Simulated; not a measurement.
Input and command of a plane-wave DFT calculation:

```yaml
crystal:
  lattice:
    - [0.0, 1.8386712457, 1.930604808]
    - [1.8386712457, 0.0, 1.930604808]
    - [1.8386712457, 1.8386712457, 0.0]
  atoms:
    - { symbol: Ni, position: [0.0, 0.0, 0.0] }
    - { symbol: H, position: [0.5, 0.5, 0.5] }
basis:
  ecutwfc: 420
kpoints:
  mp_grid: { grid: [22, 22, 22] }
hamiltonian:
  xc: pbe
scf:
  occupations: { method: gaussian, width: 0.15 }
output:
  forces: true
  stress: true
  eigenvalues: true
```

```bash
dft run input.yaml --threads 1 --pin off --max-ram 1228MiB --backend cpu --events-out ev --progress --plain --runs-dir out
```

Processor: Arm Neoverse N1, 1 thread, on a host shared with other jobs.

Q: How long does it run, and how much memory does it take?

A: About 15 s on 1 thread of Arm Neoverse N1, with other jobs on the host, peak memory 0.42 GiB. It solves 14 bands at 834 k points (the mesh reduced by the symmetry that the task leaves, which can be less than the crystal's) with about 267 plane waves, in 6 SCF iterations.
